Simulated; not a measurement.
The cell is an 8-atom cell of Li₃VS₄ (P-43m) from a materials database; cell and atoms were relaxed with r2SCAN. Space group P-43m (No. 215), cubic; conventional cell a = 5.933 Å, 26.11 Å³ an atom. Li has 4 S at 2.46 Å; V has 4 S at 2.15 Å; S has 1 V at 2.15 Å and 3 Li at 2.46 Å.

```cif
data_structure
_symmetry_space_group_name_H-M 'P 1'
_symmetry_Int_Tables_number 1
_cell_length_a 5.9334
_cell_length_b 5.9334
_cell_length_c 5.9334
_cell_angle_alpha 90.000
_cell_angle_beta 90.000
_cell_angle_gamma 90.000
_cell_volume 208.89
loop_
_atom_site_label
_atom_site_type_symbol
_atom_site_fract_x
_atom_site_fract_y
_atom_site_fract_z
_atom_site_occupancy
Li1 Li 0.00000 0.00000 0.50000 1
Li2 Li 0.00000 0.50000 0.00000 1
Li3 Li 0.50000 0.00000 0.00000 1
V1 V 0.00000 0.00000 0.00000 1
S1 S 0.20891 0.20891 0.20891 1
S2 S 0.20891 0.79109 0.79109 1
S3 S 0.79109 0.20891 0.79109 1
S4 S 0.79109 0.79109 0.20891 1
```

The questions ask for values computed with a PAW code on this geometry. The values are computed, spin-unpolarised, and not measurements.

(1) What gap does PBE give, and where are the band edges?

(2) What does r2SCAN give for the gap (4×4×4 mesh)?

(3) How does the gap change from PBE to HSE06 (4×4×4)?

(4) How does the gap change from PBE to PBE0 (4×4×4)?

(5) Roughly how does the cost of the PBE0 run (4×4×4) compare with r2SCAN's (4×4×4)?

Answers

(1) PBE gives an indirect gap of 1.93 eV, from M to Γ; the least direct gap is 2.18 eV at M.

(2) The r2SCAN gap is indirect, 2.18 eV (M to Γ), below the direct gap of 2.43 eV at M. The gap differs by +0.25 eV from PBE's.

(3) The HSE06 gap is indirect, 3.00 eV (M to Γ), below the direct gap of 3.28 eV at M. The gap differs by +1.07 eV from PBE's.

(4) PBE0 gives an indirect gap of 3.74 eV, from M to Γ; the least direct gap is 4.02 eV at M. The gap differs by +1.81 eV from PBE's.

(5) About 23 times as much (4 core-minutes against 9 core-seconds, on 4 threads of Intel(R) Xeon(R) 6975P-C (Granite Rapids), with other jobs on the host).

The meshes of the hybrids are coarse, so their gaps aren't converged to the digits shown.
